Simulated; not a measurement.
## How far is PAW off for EuTe?

```xyz
2
Lattice="0.0000 3.2920 3.2920 3.2920 0.0000 3.2920 3.2920 3.2920 0.0000" Properties=species:S:1:pos:R:3 pbc="T T T"
Eu    0.0000    0.0000    0.0000
Te    3.2920    3.2920    3.2920
```

Atoms are numbered in the order listed.

The cell is COD entry 9008635, as deposited and not checked against the literature; nothing was relaxed.

Where the f shell is localised, expect the real compound to differ from this run without U.

Other magnetic orders may lie lower; this is the state that the run reached.

Spin–orbit coupling is left out, though it moves levels of the heavy atoms by tenths of an eV or more.

All numbers are computed: DFT, PBE, PAW with the program's default frozen-core files, scalar-relativistic; DFT, PBE, all-electron PAW with datasets made for the crystal, scalar-relativistic; DFT, PBE, all-electron LAPW, scalar-relativistic.

For PAW: a Γ-centred 11×11×11 k mesh, Fermi–Dirac smearing of 0.05 eV, cutoff 420 eV, spin-polarised from start moments Eu1 7 μB. The crystal-made all-electron datasets (AE datasets) take a cutoff of 260 eV at this cell. LAPW targets a basis error of 0.5 meV/atom. The runs share mesh, smearing and spin set-up. Plane-wave (PAW) pressures include the program's estimate of the Pulay term.

Stress and pressure are positive in compression.

Levels count from the Fermi level.

```
                              quantity     PAW  AE datasets    LAPW
                        pressure (GPa)   -0.69        -0.62   -0.62
               moment of the cell (μB)   6.997        6.997   6.997
highest filled spin-up level at X (eV)  -0.162       -0.163  -0.163
  lowest empty spin-up level at X (eV)   1.951        1.960   1.960
highest filled spin-up level at U (eV)  -0.255       -0.256  -0.256
  lowest empty spin-up level at U (eV)   0.768        0.775   0.775
highest filled spin-up level at L (eV)  -0.297       -0.297  -0.297
  lowest empty spin-up level at L (eV)   2.364        2.367   2.367
```

PAW's pressure differs from the LAPW value by -0.07 GPa.

Timing: 3 timed runs behind this (inputs of 2 atoms) took 31 to 79 s of wall time each, on one thread (processor not recorded). Launch command: `dft run input.yaml --threads 1 --pin off --max-ram 3072MiB --backend cpu --events-out ev --progress --plain --runs-dir out`. The program was a development build.
